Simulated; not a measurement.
**From band curvature to drive current**

Plane-wave DFT, PBEsol, scalar-relativistic PAW potentials, cutoff 420 eV, no spin-orbit coupling; no spin polarisation. Relaxed crystals whose conduction band edge is a single valley at Γ; masses by central differences along the Cartesian axes of the standard setting. A star marks a structure that wasn't matched here to a measured phase, so it may never have been made and needn't be stable; unstarred phases aren't always the most stable ones.

| crystal | gap (eV) | gap kind | m_x | m_y | m_z (mₑ) |
| --- | --- | --- | --- | --- | --- |
| SnO₂ (I4_1/amd)* | 1.53 | indirect | 0.225 | 0.225 | 0.201 |
| ZnSe (F-43m) | 1.24 | direct | 0.0923 | 0.0923 | 0.0923 |
| SnS₂ (I-42d)* | 1.74 | direct | 0.301 | 0.301 | 0.3 |
| AlGaAs₂ (R3m)* | 0.82 | direct | 0.0554 | 0.0554 | 0.0818 |
| GaN (P6_3mc) | 1.88 | direct | 0.173 | 0.173 | 0.156 |

Problem. Take a film 7 nm thick, normal along z, current along x, at 300 K. Work out the injection velocity, the density-of-states capacitance and the confinement shift.

Solution. For a non-degenerate gas v_T = √(2k_BT/πm_x) = 5.38×10⁶ cm/s ÷ √(m_x/mₑ); one valley with both spins has C_Q = e²√(m_x m_y)/πħ² = 66.9 μF/cm² × √(m_x m_y)/mₑ; hard walls lift the first subband by ħ²π²/(2m_z t²) = 376 meV nm² ÷ (t² m_z/mₑ).
```csv
crystal,v_T (10⁷ cm/s),C_Q (μF/cm²),shift (meV)
SnO₂ (I4_1/amd)*,1.13,15.1,38
ZnSe (F-43m),1.77,6.2,83
SnS₂ (I-42d)*,0.98,20.1,26
AlGaAs₂ (R3m)*,2.29,3.7,94
GaN (P6_3mc),1.29,11.6,49
```

Problem. With a gate oxide of 1 nm equivalent thickness (3.45 μF/cm²), which gives the most current per gate overdrive in the ballistic limit?

Solution. The gate capacitance is the series value C_G = 1/(1/C_ox + 1/C_Q), and the current goes as C_G v_T: AlGaAs₂ (R3m)* 1.00, ZnSe (F-43m) 0.96, GaN (P6_3mc) 0.84, SnO₂ (I4_1/amd)* 0.78, SnS₂ (I-42d)* 0.71 (relative). For an isotropic mass C_G v_T peaks where C_Q = C_ox, at about 0.05 mₑ. This measure doesn't part those within 10 % of the top value: AlGaAs₂ (R3m)*, ZnSe (F-43m). C_Q is the degenerate value and v_T the non-degenerate one; at high drain bias only forward-going states fill, which halves C_Q, while degeneracy raises the velocity, so values within about 10 % of each other aren't ranked. Scattering and the charge centroid are left out, and so are side valleys, which confinement lifts less and can make the lowest. Semilocal functionals give gaps too small and so, as a rule, masses too light.

Cost: about 16 core-minutes for the runs cited, on Arm Neoverse N1, Arm Neoverse V2, Intel Xeon Platinum 8488C (Sapphire Rapids) (shared hosts).